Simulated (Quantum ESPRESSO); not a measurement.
The system is ZrRu.

```xyz
2
Lattice="3.2530 0.0000 0.0000 0.0000 3.2530 0.0000 0.0000 0.0000 3.2530" Properties=species:S:1:pos:R:3 pbc="T T T"
Ru    0.0000    0.0000    0.0000
Zr    1.6265    1.6265    1.6265
```

* Program: Quantum ESPRESSO 7.5
* Task: single point
* Functional: PBE
* Potentials or basis: SSSP 1.3 efficiency PBE
* Cutoff: 816 eV
* Density cutoff: 5987 eV
* k mesh: 8 × 8 × 8
* Occupations: fermi-dirac, width 0.05 eV
* Spin: no spin polarisation

On this cell: pressure 2.2 GPa; largest force zero by symmetry; band gap on the k mesh none (metal or under the smearing width).

The same run follows on a disturbed copy (atoms moved at random, drawn with an rms of 0.05 Å):

```
Ru Zr
1.0
     3.25300    0.00000    0.00000
     0.00000    3.25300    0.00000
     0.00000    0.00000    3.25300
Ru Zr
1 1
Direct
  0.99409 0.00654 0.98656
  0.49729 0.50643 0.50579
```

Question: What does the disturbed cell give?

Answer: The energy (extrapolated to zero smearing) moves by +6.5 meV/atom; pressure 2.4 GPa; largest force 0.407 eV/Å; band gap on the k mesh none (metal or under the smearing width).

Forces in eV/Å, atoms in the order of the input:
```
Ru   0.067 -0.002  0.402
Zr  -0.067  0.002 -0.402
```

Of two timed runs behind this (PBE single point; inputs of 2 atoms), the shorter took 21 s of wall time and the longer 1.8 min, on one thread of Arm Neoverse V1. Launch command: `OMP_NUM_THREADS=1 pw.x -in pw.in > pw.out`. The hosts were shared with other jobs.
